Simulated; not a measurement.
**YIn$_{3}$: distorted cells**

Level of theory: DFT PBE, scalar-relativistic, plane waves, PAW.

Settings: cutoff 420 eV, Γ-centred mesh 10×10×10 on the computed 4-atom cell, Gaussian smearing of 0.10 eV; no spin polarisation.

Reference cell:

```yaml
crystal:
  lattice:
    - [4.60000, 0.00000, 0.00000]
    - [0.00000, 4.60000, 0.00000]
    - [0.00000, 0.00000, 4.60000]
  atoms:
    - { symbol: Y, position: [0.00000, 0.00000, 0.00000] }
    - { symbol: In, position: [0.00000, 0.50000, 0.50000] }
    - { symbol: In, position: [0.50000, 0.00000, 0.50000] }
    - { symbol: In, position: [0.50000, 0.50000, 0.00000] }
```

Each variant moves atoms of this cell by the vectors given, if any (Å), and then applies a symmetric strain (tensor components, Cartesian axes). The reference cell isn't relaxed at this level. Energies are per atom at zero smearing, counted from the lowest variant. Pressure is positive in compression.

1. strain (xx yy zz yz xz xy, %) -1.12 -1.12 -1.12 0.00 0.00 0.00
2. strain (xx yy zz yz xz xy, %) -0.03 -0.03 -0.03 0.00 0.00 0.00
3. strain (xx yy zz yz xz xy, %) -0.97 -0.97 -0.97 0.00 0.00 0.00

```json
{"variant": "1", "ΔE (meV/atom)": "?", "P (GPa)": "?", "largest force (eV/Å)": "?", "gap on mesh (eV)": "?", "space group": "?"}
{"variant": "2", "ΔE (meV/atom)": "0.0", "P (GPa)": "2.02", "largest force (eV/Å)": "0.00", "gap on mesh (eV)": "0", "space group": "Pm-3m"}
{"variant": "3", "ΔE (meV/atom)": "12.5", "P (GPa)": "3.94", "largest force (eV/Å)": "0.00", "gap on mesh (eV)": "0", "space group": "Pm-3m"}
```

Question: Give the withheld rows.

Answer:
```tsv
variant	ΔE (meV/atom)	P (GPa)	largest force (eV/Å)	gap on mesh (eV)	space group
1	15.3	4.28	0.00	0	Pm-3m
```

Cost: 3 timed runs behind this (PBE single point; inputs of 4 atoms) took 6.7 to 7.2 s of wall time each, on one thread (processor not recorded). The program was a development build.
